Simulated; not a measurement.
# One structure, 3 elements: LiCl, KCl, CsCl

Plane-wave DFT with scalar-relativistic PAW potentials, cutoff 420 eV, Γ-centred meshes chosen by cell and gap, Gaussian smearing with energies taken to zero width. Every cell was relaxed (cell and atoms) in a run of its own, within the symmetry of its start. Functional: PBE.

All members share space group P6_3/mmc and the same sites; only the element on one set of sites changes (Li, K, Cs). Members needn't be the stable form of their composition. Energies over the elements, where given, are against the elements' standard states in the same functional (H₂, N₂, O₂ and halogens uncorrected, Hg as a solid). The first member:

Space group P6_3/mmc (No. 194). a = 4.185 Å, b = 4.185 Å, c = 5.296 Å, α = 90.00°, β = 90.00°, γ = 120.00°
```json
{"atom": "Li", "site": "2c", "symmetry": "-6m2", "x": "0.3333", "y": "0.6667", "z": "0.2500"}
{"atom": "Cl", "site": "2d", "symmetry": "-6m2", "x": "0.3333", "y": "0.6667", "z": "0.7500"}
```

```tsv
compound	V (Å³/atom)	a (Å)	c (Å)	gap on mesh (eV)	energy over elements (eV/atom)
LiCl	20.08	4.185	5.296	5.57	-1.856
CsCl	54.13	5.969	7.017	4.48	-1.974
```

Question: Predict the member with K.

Answer: V (Å³/atom) 39.78, a (Å) 5.392, c (Å) 6.321, gap on mesh (eV) 4.71, energy over elements (eV/atom) -1.958. Interpolating linearly in period between Li and Cs would give 37.11 Å³/atom (6.7 % too small) and a gap of 5.03 eV, with -1.915 eV/atom over the elements. Over the whole series the volume grows at each step down the group; the gap narrows; binding against the elements strengthens.

Spin-orbit coupling is left out, which matters for the bands of heavy elements.

Cost: 7 timed runs behind this took 3.3 to 20 s of wall time each (median 5.9 s), on one thread of various AMD EPYC, Arm Neoverse and Intel Xeon processors (where recorded). Launch command of the longest: `dft run input.yaml --threads 1 --pin off --max-ram 2560MiB --backend cpu --events-out ev --progress --plain --runs-dir out`. Some hosts were shared, so the times are rough. The program was a development build.
